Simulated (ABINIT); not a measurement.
# HgTe in ABINIT: convergence with k mesh

HgTe:

```
Hg Te
1.0
     0.00000    3.18000    3.18000
     3.18000    0.00000    3.18000
     3.18000    3.18000    0.00000
Hg Te
1 1
Cartesian
  0.0923 -0.0104 -0.0021
  3.1737 3.1553 3.2190
```

The cell isn't the ideal one: atoms moved at random, drawn with an rms of 0.05 Å.

- Program: ABINIT 10.8.3 (patched build)
- Task: single point
- Functional: PBEsol
- Potentials or basis: JTH PAW PBE v2.0
- Cutoff: 517 eV
- k mesh: 1 × 1 × 1
- Occupations: cold (ABINIT), width 0.05 eV
- Spin: no spin polarisation

These are the settings of the first run; the series varies k mesh, with any setting tied to it.

Hardware: 1 thread of Arm Neoverse V1, on a shared host.

The values tried are 1 × 1 × 1, 2 × 2 × 2, 3 × 3 × 3, 4 × 4 × 4, 5 × 5 × 5, 6 × 6 × 6, 8 × 8 × 8, 9 × 9 × 9, loosest first. From which on does the gap on the mesh stay within 0.01 eV of the tightest run that finished?

From 2 × 2 × 2 on.

```
   k mesh  energy less the tightest run (meV/atom)  pressure (GPa)  largest force (eV/Å)  gap on the mesh (eV)  SCF cycles  CPU time (s)  peak memory (GiB)
1 × 1 × 1                                  3446.95           27.21                 0.682                 7.465          30            20                0.1
2 × 2 × 2                                   283.93           -1.93                 0.231                 0.000          20            19                0.1
3 × 3 × 3                                   180.23           -4.87                 0.108                 0.000          20            30               0.11
4 × 4 × 4                                    80.17           -5.28                 0.043                 0.000          21            56               0.13
5 × 5 × 5                                    -1.78           -6.21                 0.048                 0.000          22            99               0.15
6 × 6 × 6                                    -8.70           -6.42                 0.078                 0.000          21           150               0.19
8 × 8 × 8                                     9.88           -6.20                 0.028                 0.000          17           290               0.31
9 × 9 × 9                                     0.00           -6.35                 0.054                 0.000          21           490               0.39
```

Not settled before the last step: the energy (to 1 meV/atom), the pressure (to 0.1 GPa), the largest force (to 0.005 eV/Å). Meshes of other sizes hit other points, so gaps and Fermi surfaces needn't settle smoothly. The tightest run that finished is the yardstick and may itself not be fully converged.

Caveat, for the tightest run too: the PAW data sets were made with another functional, which shifts forces and pressure a little. Spin-orbit coupling is left out, which matters for the levels of Hg, Te.
